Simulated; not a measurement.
## Relaxing Mn₃ZnC

These are results of DFT PBE, scalar-relativistic, plane waves, PAW, not measurements. Cutoff 420 eV, Γ-centred k mesh, Gaussian smearing, collinear spin, first started from parallel moments.

A relaxed cell is given with its space group left out.

```
CELL_PARAMETERS angstrom
3.86558 0.00000 0.00000
0.00000 3.86558 0.00000
0.00000 0.00000 3.86558
ATOMIC_POSITIONS crystal
Mn 0.00000 0.50000 0.50000
Mn 0.50000 0.50000 0.00000
Mn 0.50000 0.00000 0.50000
Zn 0.00000 0.00000 0.00000
C 0.50000 0.50000 0.50000
```

Energies over the elements count from the elements' standard structures at the same level, with no empirical corrections.

(1) What space group does it have?

(2) What is its formation energy per atom?

(3) Is it a metal?

(4) What net moment does it keep?

## Answers

(1) Pm-3m (No. 221). Conventional cell: a = 3.866 Å. Mn has 2 C at 1.93 Å; Zn has 12 Mn at 2.73 Å; C is coordinated by 6 Mn at 1.93 Å.

(2) -0.01 eV/atom.

(3) Yes, bands cross the Fermi level on the 10×10×10 mesh.

(4) 1.39 μB per atom, with site moments up to 2.09 μB.

The final run used a 10×10×10 mesh on its 5-atom cell and 0.10 eV smearing. For metals, differences of a few meV/atom aren't resolved.

Cost: 2 runs of about 1.4 core-minutes in all, on Arm Neoverse V2 (shared hosts).